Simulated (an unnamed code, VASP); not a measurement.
## One calculation of HgSe, two programs

The input INCAR:

```
PREC     = Accurate       # precision mode
ENCUT    = 520            # plane-wave cutoff, eV
EDIFF    = 1E-7           # SCF threshold, eV
ISMEAR   = -1             # smearing method
SIGMA    = 0.02           # smearing width, eV
LREAL    = F              # projectors in reciprocal space
LASPH    = T              # aspherical terms in the spheres
NELM     = 100            # most SCF steps
ALGO     = Fast           # electronic algorithm
ISIF     = 2              # what is computed and relaxed
LWAVE    = F              # write WAVECAR
LCHARG   = F              # write CHGCAR
NBANDS   = 16             # bands
```

Contents of KPOINTS:

```
Automatic mesh
0
Gamma
  9 9 9
```

File POSCAR:

```
HgSe
1.0
    0.0000000000      3.0360000000      3.0360000000
    3.0360000000      0.0000000000      3.0360000000
    3.0360000000      3.0360000000      0.0000000000
Hg Se
1 1
Direct
    0.0000000000      0.0000000000      0.0000000000
    0.7500000000      0.7500000000      0.7500000000
```

Input for the unnamed code:

```yaml
crystal:
  lattice:
    - [0.0, 3.036, 3.036]
    - [3.036, 0.0, 3.036]
    - [3.036, 3.036, 0.0]
  atoms:
    - { symbol: Hg, position: [0.0, 0.0, 0.0] }
    - { symbol: Se, position: [0.75, 0.75, 0.75] }
kpoints:
  mp_grid: { grid: [9, 9, 9] }
  band_path:
    path:
      - [0.0, 0.0, 0.0]
      - [-0.5, -0.5, 0.0]
      - [-0.375, -0.375, 0.25]
      - [-0.375, 0.0, 0.375]
      - [0.0, 0.0, 0.0]
      - [0.0, 0.0, 0.5]
      - [-0.5, -0.25, 0.25]
      - [-0.5, -0.5, 0.0]
    npoints: 5
scf:
  occupations: { method: fermi_dirac, width: 0.02 }
hamiltonian:
  xc: lda
  pseudopotentials: { kind: all_electron, lapw: { basis_error: 0.00025 } }
output:
  forces: true
  stress: true
  eigenvalues: true
```

Alike in both runs: task single point; functional LDA; k mesh 9 × 9 × 9; occupations fermi-dirac, width 0.02 eV; no spin polarisation.

```csv
,VASP,unnamed code
version,VASP 6.6.1,unnamed code
potentials or method,"VASP PAW LDA potentials, release 64 (Hg, Se)","all-electron LAPW, scalar-relativistic"
plane-wave cutoff (eV),520,see its input
```

```csv
,VASP,unnamed code,unnamed code less VASP
pressure (GPa),0.3,-0.2,-0.49
```

The unnamed code ran all-electron here, so the differences hold the error of VASP's frozen core and of both bases.

Spin-orbit coupling is left out, which matters for the levels of Hg.
